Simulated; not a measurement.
## All-electron card of CaSi₂

```yaml
crystal:
  lattice:
    - [3.85000, 0.00000, 0.00000]
    - [-1.92500, 3.33420, 0.00000]
    - [0.00000, 0.00000, 5.20000]
  atoms:
    - { symbol: Ca, position: [0.00000, 0.00000, 0.00000] }
    - { symbol: Si, position: [0.33333, 0.66667, 0.40000] }
    - { symbol: Si, position: [0.66667, 0.33333, 0.60000] }
```

Atom numbers follow the list: Ca1, Si2, Si3.

The cell is COD entry 1536814, as deposited and not checked against the literature; nothing was relaxed.

Methods: DFT, PBE, all-electron LAPW, scalar-relativistic; DFT, PBE, PAW with the program's default frozen-core files, scalar-relativistic.

For LAPW: a Γ-centred 11×11×7 k mesh, Fermi–Dirac smearing of 0.08 eV, basis error target 0.5 meV/atom, no spin polarisation. PAW takes a cutoff of 420 eV at this cell. The runs share mesh, smearing and spin set-up. Values come from LAPW unless marked.

```
Band gap        : none: bands cross the Fermi level, a metal
Volume per atom : 22.25 Å³
```

(1) Predict this quantity. Largest force.

(2) Give the computed value. Density of states at the Fermi level (0.2 eV bin).

(3) Predict this quantity. Stress xx, yy, zz (compression positive).

(4) Give the computed value. Pressure at this cell.

(5) Bader charges (from the PAW run): what does the calculation give?

(6) Predict this quantity. Löwdin charges (with 0.36 e of the cell spilling out of the atomic basis, so their sizes and signs hang on that basis).

Results:

(1) 0.854 eV/Å on Si2.

(2) 0.17 states/eV per cell.

(3) 0.10, 0.10, -3.86 GPa.

(4) -1.22 GPa.

(5) Ca1 +1.31, Si2 -0.66 e.

(6) Ca1 1.53, Si2 -0.59 e.

Cost: of two timed runs behind this (inputs of 3 atoms), the shorter took 20 s of wall time and the longer 28 s, on one thread of AMD EPYC 9R14 (Zen 4). Launch command: `dft run input.yaml --threads 1 --pin off --max-ram 3072MiB --backend cpu --events-out ev --progress --plain --runs-dir out`. The hosts were shared with other jobs. The program was a development build.
